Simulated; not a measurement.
## LiAsF₆: consecutive steps of a trajectory

The calculation used an electronic-structure code, DFT PBEsol, scalar-relativistic, plane waves, PAW. Cutoff 420 eV, shifted (0.5, 0.5, 0.5 steps) 2×2×2 k-points, Fermi–Dirac smearing of 0.16 eV. The mesh is coarse. No spin polarisation.

16 atoms, starting at 1.06 times the perfect crystal's volume (space group R-3, the cell as given, not relaxed at this level); Nosé–Hoover thermostat at 1800 K, fixed cell; 51 steps of 3 fs. The run is short and not equilibrated. The time step is on the long side.

Positions in Å, velocities in 0.01 Å/fs, forces in eV/Å; dE is the potential energy from the first frame shown.

```xyz
16
Lattice="4.9821 0.0000 0.0000 0.0000 2.8764 -4.4088 0.0000 5.7529 4.4088" Properties=species:S:1:pos:R:3:v100:R:3:forces:R:3 pbc="T T T" time_fs=102.00 dE_eV=0.0000 T_K=1063
Li    0.8398    3.0864    2.4392    1.3322   -1.0276    2.4268    0.0851   -0.2326   -0.0130
Li    2.2612    0.9050   -2.0285    1.0732   -1.1661   -1.1598   -0.0008    0.6147   -1.0263
As   -0.1073    0.0251    0.0683    0.3781   -0.3405    0.1851    1.3187   -2.7696    2.8834
As    2.6113    4.3136   -0.1794    0.0940   -0.0204   -0.5043   -1.2065    1.7887    1.4775
F     0.1937    4.1624    3.8136   -1.4194   -0.2663    0.9592    1.3068    0.6825   -1.4399
F     3.3225    3.1652   -1.2008    0.3677    1.0064    0.0448    0.2812   -0.1674   -0.0234
F     2.8550    5.7763   -1.1797    0.5701    0.3565    0.6566    0.1618   -1.0152    0.2551
F     1.4614    0.8853   -0.4430    0.3812    0.7576    0.8086   -2.1054   -0.2876   -1.3830
F     1.0808    4.1069   -0.9603    0.3640    0.4986   -0.1702   -0.4281    0.6823   -0.9067
F     3.8483    6.1455    3.1273   -0.1836   -0.0993    0.0280    0.9894   -0.1363    0.2836
F     1.9255    3.1061    0.9240   -1.0200    0.0354    0.2110    0.7871   -0.2549    0.0720
F     3.7393    7.5390    0.9689   -0.0081    0.3220   -1.4304   -0.1882    1.4177   -0.3751
F     4.0757    4.6014    0.7002   -0.0449    0.1618    0.2391   -0.4983   -0.4005   -0.0193
F     1.0686    2.6570   -3.0297   -1.4563    0.0352   -0.7069   -0.4022   -1.4136    0.3095
F     4.3213    4.1609   -3.3975    0.3702   -0.4506   -0.4349   -0.7446    2.0015   -0.0484
F     1.7270    5.4928    0.9647   -0.6610   -0.1325    0.5911    0.6439   -0.5097   -0.0463
16
Lattice="4.9821 0.0000 0.0000 0.0000 2.8764 -4.4088 0.0000 5.7529 4.4088" Properties=species:S:1:pos:R:3:v100:R:3:forces:R:3 pbc="T T T" time_fs=105.00 dE_eV=0.1880 T_K=987
Li    0.8805    3.0540    2.5123    1.3765   -1.1074    2.4190    0.0634   -0.0999   -0.1388
Li    2.2935    0.8737   -2.0699    1.0593   -0.9232   -1.5329   -0.1160    0.5995   -0.6995
As   -0.0951    0.0133    0.0756    0.4184   -0.4364    0.2752    0.5654   -1.9952    1.6662
As    2.6134    4.3140   -0.1937    0.0483    0.0521   -0.4255   -1.1959    1.9550    2.8412
F     0.1539    4.1559    3.8392   -1.1890   -0.2020    0.7038    1.8870    0.1919   -2.0197
F     3.3342    3.1952   -1.1995    0.4317    0.9510    0.0080    0.5078   -0.6857   -0.4628
F     2.8725    5.7848   -1.1593    0.5910    0.2129    0.6912    0.0383   -0.9065    0.1122
F     1.4681    0.9075   -0.4218    0.0730    0.7120    0.5765   -1.9705   -0.4060   -1.7543
F     1.0908    4.1235   -0.9675    0.2839    0.6013   -0.3235   -0.6654    0.5946   -1.0747
F     3.8450    6.1422    3.1288   -0.0184   -0.1216    0.0782    1.1928   -0.1416    0.3686
F     1.8965    3.1065    0.9306   -0.8952    0.0151    0.2035    0.9748   -0.0148   -0.1969
F     3.7386    7.5520    0.9249   -0.0900    0.5293   -1.4467   -0.8805    1.2487    0.3475
F     4.0732    4.6054    0.7074   -0.1351    0.0990    0.2321   -0.6731   -0.4411   -0.1030
F     1.0238    2.6549   -3.0503   -1.4605   -0.2053   -0.5937    0.5361   -1.7322    1.2603
F     4.3307    4.1519   -3.4107    0.2405   -0.1196   -0.4323   -0.9969    2.3811    0.1386
F     1.7086    5.4876    0.9825   -0.5621   -0.2148    0.5717    0.7327   -0.5478   -0.2846
16
Lattice="4.9821 0.0000 0.0000 0.0000 2.8764 -4.4088 0.0000 5.7529 4.4088" Properties=species:S:1:pos:R:3:v100:R:3:forces:R:3 pbc="T T T" time_fs=108.00 dE_eV=0.4263 T_K=886
Li    0.9224    3.0200    2.5843    1.4035   -1.1205    2.3476    0.0015    0.0887   -0.3140
Li    2.3247    0.8496   -2.1204    1.0180   -0.6777   -1.7759   -0.1302    0.6151   -0.3890
As   -0.0822   -0.0010    0.0848    0.4249   -0.4945    0.3150   -0.4385   -0.7798    0.2440
As    2.6142    4.3167   -0.2049    0.0029    0.1267   -0.2986   -1.1675    1.8632    3.9102
F     0.1223    4.1503    3.8558   -0.8706   -0.2134    0.3639    2.4235   -0.3143   -2.5100
F     3.3484    3.2223   -1.2004    0.5243    0.8256   -0.0880    0.6469   -1.0738   -0.7921
F     2.8904    5.7891   -1.1382    0.5944    0.0905    0.7022   -0.0692   -0.7201   -0.0564
F     1.4658    0.9280   -0.4084   -0.2176    0.6435    0.3006   -1.8352   -0.5797   -1.9224
F     1.0978    4.1430   -0.9797    0.1745    0.6874   -0.4952   -0.7997    0.4538   -1.1270
F     3.8472    6.1382    3.1320    0.1707   -0.1431    0.1360    1.2796   -0.1244    0.3761
F     1.8717    3.1070    0.9362   -0.7445    0.0280    0.1576    1.1068    0.1812   -0.4278
F     3.7338    7.5708    0.8821   -0.2835    0.7063   -1.3520   -1.6359    0.9969    1.0732
F     4.0676    4.6073    0.7141   -0.2459    0.0315    0.2165   -0.7576   -0.4534   -0.1305
F     0.9810    2.6447   -3.0653   -1.3053   -0.4945   -0.3176    1.6767   -2.0196    2.4221
F     4.3357    4.1537   -3.4234    0.0858    0.2464   -0.4145   -1.0557    2.4151    0.1488
F     1.6933    5.4799    0.9990   -0.4537   -0.3008    0.5167    0.7547   -0.5489   -0.5053
16
Lattice="4.9821 0.0000 0.0000 0.0000 2.8764 -4.4088 0.0000 5.7529 4.4088" Properties=species:S:1:pos:R:3:v100:R:3:forces:R:3 pbc="T T T" time_fs=111.00 dE_eV=0.6032 T_K=815
Li    0.9647    2.9868    2.6531    1.3971   -1.0381    2.1903   -0.0961    0.3554   -0.5437
Li    2.3546    0.8331   -2.1764    0.9884   -0.4176   -1.8966   -0.0576    0.6570   -0.1061
As   -0.0696   -0.0164    0.0945    0.3926   -0.5015    0.3020   -1.4336    0.6612   -1.0660
As    2.6136    4.3216   -0.2116   -0.0413    0.1914   -0.1378   -1.1107    1.4114    4.5183
F     0.1016    4.1431    3.8611   -0.4809   -0.2906   -0.0343    2.7761   -0.6686   -2.7383
F     3.3657    3.2447   -1.2048    0.6254    0.6592   -0.2174    0.6080   -1.2024   -0.8877
F     2.9082    5.7902   -1.1172    0.5828    0.0005    0.6862   -0.1562   -0.4670   -0.2405
F     1.4550    0.9461   -0.4037   -0.4917    0.5430    0.0127   -1.7187   -0.8127   -1.8767
F     1.1012    4.1647   -0.9972    0.0553    0.7470   -0.6653   -0.7804    0.2386   -1.0332
F     3.8552    6.1336    3.1370    0.3657   -0.1607    0.1884    1.2469   -0.0869    0.2914
F     1.8518    3.1082    0.9400   -0.5758    0.0668    0.0790    1.1903    0.3222   -0.6195
F     3.7216    7.5944    0.8438   -0.5841    0.8420   -1.1584   -2.2560    0.6882    1.6244
F     4.0584    4.6072    0.7204   -0.3628   -0.0365    0.2016   -0.7398   -0.4383   -0.0905
F     0.9455    2.6252   -3.0694   -0.9837   -0.8213    0.1301    2.6873   -2.1888    3.4667
F     4.3359    4.1667   -3.4356   -0.0617    0.5909   -0.4067   -0.8812    2.0558    0.0048
F     1.6814    5.4696    1.0135   -0.3451   -0.3858    0.4292    0.7217   -0.5250   -0.7033
16
Lattice="4.9821 0.0000 0.0000 0.0000 2.8764 -4.4088 0.0000 5.7529 4.4088" Properties=species:S:1:pos:R:3:v100:R:3:forces:R:3 pbc="T T T" time_fs=114.00 dE_eV=0.5852 T_K=841
Li    1.0062    2.9577    2.7158    1.3461   -0.8232    1.9249   -0.2099    0.7168   -0.8211
Li    2.3840    0.8246   -2.2342    0.9974   -0.1342   -1.9089    0.0563    0.7142    0.1323
As   -0.0586   -0.0311    0.1030    0.3295   -0.4561    0.2504   -2.0117    1.9193   -1.7405
As    2.6117    4.3282   -0.2132   -0.0833    0.2326    0.0378   -1.0302    0.6175    4.5958
F     0.0935    4.1328    3.8538   -0.0566   -0.3986   -0.4408    2.8262   -0.7067   -2.5687
F     3.3859    3.2618   -1.2134    0.7054    0.4938   -0.3417    0.3612   -1.0395   -0.7103
F     2.9254    5.7891   -1.0970    0.5594   -0.0487    0.6417   -0.2211   -0.1758   -0.4241
F     1.4363    0.9606   -0.4076   -0.7512    0.4029   -0.2576   -1.6107   -1.0851   -1.6565
F     1.1011    4.1878   -1.0196   -0.0500    0.7666   -0.8110   -0.6019   -0.0735   -0.7897
F     3.8691    6.1286    3.1433    0.5500   -0.1718    0.2219    1.1158   -0.0386    0.1229
F     1.8372    3.1110    0.9410   -0.3958    0.1225   -0.0268    1.2325    0.3979   -0.7720
F     3.6988    7.6213    0.8126   -0.9536    0.9317   -0.9041   -2.4999    0.3800    1.8400
F     4.0458    4.6051    0.7262   -0.4699   -0.1010    0.1982   -0.6151   -0.4001    0.0206
F     0.9220    2.5954   -3.0575   -0.5518   -1.1606    0.6899    3.0765   -2.1443    3.8319
F     4.3320    4.1892   -3.4478   -0.1694    0.8602   -0.4256   -0.5193    1.3900   -0.2030
F     1.6726    5.4567    1.0248   -0.2432   -0.4658    0.3137    0.6510   -0.4720   -0.8575
16
Lattice="4.9821 0.0000 0.0000 0.0000 2.8764 -4.4088 0.0000 5.7529 4.4088" Properties=species:S:1:pos:R:3:v100:R:3:forces:R:3 pbc="T T T" time_fs=117.00 dE_eV=0.3455 T_K=976
Li    1.0455    2.9374    2.7686    1.2509   -0.4416    1.5368   -0.3034    1.1411   -1.1158
Li    2.4145    0.8250   -2.2909    1.0515    0.1742   -1.8354    0.1583    0.7636    0.3020
As   -0.0499   -0.0438    0.1095    0.2551   -0.3719    0.1908   -1.9782    2.6351   -1.4484
As    2.6086    4.3356   -0.2094   -0.1227    0.2400    0.2086   -0.9614   -0.3485    4.1900
F     0.0982    4.1192    3.8346    0.3552   -0.4855   -0.7955    2.5626   -0.3808   -2.0131
F     3.4080    3.2743   -1.2253    0.7369    0.3672   -0.4245   -0.0342   -0.6746   -0.3306
F     2.9418    5.7873   -1.0787    0.5272   -0.0545    0.5706   -0.2672    0.1057   -0.5828
F     1.4099    0.9703   -0.4192   -0.9941    0.2202   -0.4884   -1.4740   -1.3510   -1.3283
F     1.0982    4.2107   -1.0459   -0.1203    0.7322   -0.9123   -0.3107   -0.4675   -0.4364
F     3.8882    6.1233    3.1503    0.7103   -0.1757    0.2252    0.9131    0.0083   -0.1058
F     1.8281    3.1156    0.9384   -0.2106    0.1842   -0.1533    1.2349    0.3935   -0.8788
F     3.6643    7.6503    0.7895   -1.3252    0.9801   -0.6419   -2.2411    0.1409    1.6946
F     4.0302    4.6012    0.7323   -0.5509   -0.1589    0.2167   -0.3866   -0.3447    0.1973
F     0.9123    2.5556   -3.0280   -0.1221   -1.4766    1.2323    2.6059   -1.8458    3.1728
F     4.3257    4.2183   -3.4611   -0.2170    1.0199   -0.4742   -0.0819    0.5940   -0.3799
F     1.6668    5.4416    1.0323   -0.1525   -0.5344    0.1793    0.5640   -0.3693   -0.9367
16
Lattice="4.9821 0.0000 0.0000 0.0000 2.8764 -4.4088 0.0000 5.7529 4.4088" Properties=species:S:1:pos:R:3:v100:R:3:forces:R:3 pbc="T T T" time_fs=120.00 dE_eV=0.0151 T_K=1161
Li    1.0812    2.9312    2.8080    1.1292    0.1066    1.0296   -0.3307    1.4949   -1.3715
Li    2.4471    0.8350   -2.3444    1.1374    0.4977   -1.7066    0.2072    0.7737    0.3912
As   -0.0433   -0.0534    0.1144    0.1882   -0.2709    0.1556   -1.5865    2.7408   -0.4549
As    2.6044    4.3426   -0.2006   -0.1607    0.2112    0.3579   -0.9401   -1.2437    3.4092
F     0.1148    4.1037    3.8061    0.7138   -0.5034   -1.0506    2.0823    0.2040   -1.2280
F     3.4301    3.2839   -1.2389    0.7050    0.2995   -0.4440   -0.4692   -0.2525    0.1252
F     2.9570    5.7859   -1.0628    0.4883   -0.0223    0.4785   -0.3020    0.3214   -0.6869
F     1.3766    0.9738   -0.4369   -1.2120    0.0000   -0.6681   -1.2575   -1.5517   -0.9639
F     1.0939    4.2317   -1.0743   -0.1437    0.6389   -0.9582    0.0195   -0.8379   -0.0565
F     3.9117    6.1181    3.1568    0.8369   -0.1734    0.1911    0.6594    0.0425   -0.3656
F     1.8246    3.1220    0.9318   -0.0268    0.2382   -0.2926    1.1915    0.2904   -0.9236
F     3.6193    7.6801    0.7740   -1.6283    1.0003   -0.4177   -1.5656    0.0084    1.3105
F     4.0127    4.5956    0.7392   -0.5909   -0.2080    0.2660   -0.0712   -0.2780    0.4223
F     0.9146    2.5068   -2.9836    0.1962   -1.7351    1.6222    1.5681   -1.3608    1.7791
F     4.3190    4.2504   -3.4763   -0.2009    1.0621   -0.5436    0.3181   -0.1608   -0.4720
F     1.6635    5.4247    1.0355   -0.0742   -0.5821    0.0393    0.4769   -0.1908   -0.9142
```

Task: What is the next frame?

Result:
```xyz
16
Lattice="4.9821 0.0000 0.0000 0.0000 2.8764 -4.4088 0.0000 5.7529 4.4088" Properties=species:S:1:pos:R:3:v100:R:3:forces:R:3 pbc="T T T" time_fs=123.00 dE_eV=-0.2469 T_K=1315
Li    1.1132    2.9438    2.8304    1.0158    0.7493    0.4295   -0.2571    1.5695   -1.5358
Li    2.4827    0.8549   -2.3933    1.2296    0.8145   -1.5516    0.1868    0.7185    0.4189
As   -0.0386   -0.0600    0.1188    0.1350   -0.1730    0.1608   -1.2348    2.4282    0.6568
As    2.5990    4.3482   -0.1879   -0.1988    0.1528    0.4729   -0.9561   -1.8602    2.3585
F     0.1411    4.0890    3.7716    0.9943   -0.4249   -1.1836    1.5052    0.8772   -0.3938
F     3.4503    3.2923   -1.2520    0.6102    0.2912   -0.3963   -0.8492    0.1108    0.5477
F     2.9711    5.7859   -1.0500    0.4439    0.0348    0.3757   -0.3334    0.4271   -0.7108
F     1.3372    0.9703   -0.4593   -1.3885   -0.2438   -0.7952   -0.9142   -1.6354   -0.6222
F     1.0896    4.2491   -1.1033   -0.1181    0.5030   -0.9507    0.3302   -1.0095    0.2613
F     3.9384    6.1129    3.1618    0.9225   -0.1674    0.1169    0.3654    0.0550   -0.6266
F     1.8265    3.1299    0.9209    0.1475    0.2677   -0.4333    1.0903    0.0688   -0.8830
F     3.5667    7.7103    0.7644   -1.8151    1.0074   -0.2561   -0.6952   -0.0265    0.8495
F     3.9948    4.5887    0.7482   -0.5791   -0.2468    0.3512    0.2913   -0.2066    0.6620
F     0.9241    2.4515   -2.9306    0.3533   -1.9168    1.7927    0.4635   -0.8191    0.2686
F     4.3137    4.2820   -3.4937   -0.1311    0.9998   -0.6202    0.6162   -0.7729   -0.4682
F     1.6623    5.4067    1.0346   -0.0084   -0.5959   -0.0902    0.3911    0.0752   -0.7828
```

Wall time of the runs with 16 atoms in the input: PBEsol single point, 1.9 s; PBEsol dynamics run, 86 s. They ran on 4 threads (processor not recorded). Launch command: `dft run input.yaml --threads 4 --pin off --max-ram 5120MiB --backend cpu --events-out ev --progress --plain --runs-dir out`. This isn't a like-for-like benchmark. The program was a development build.
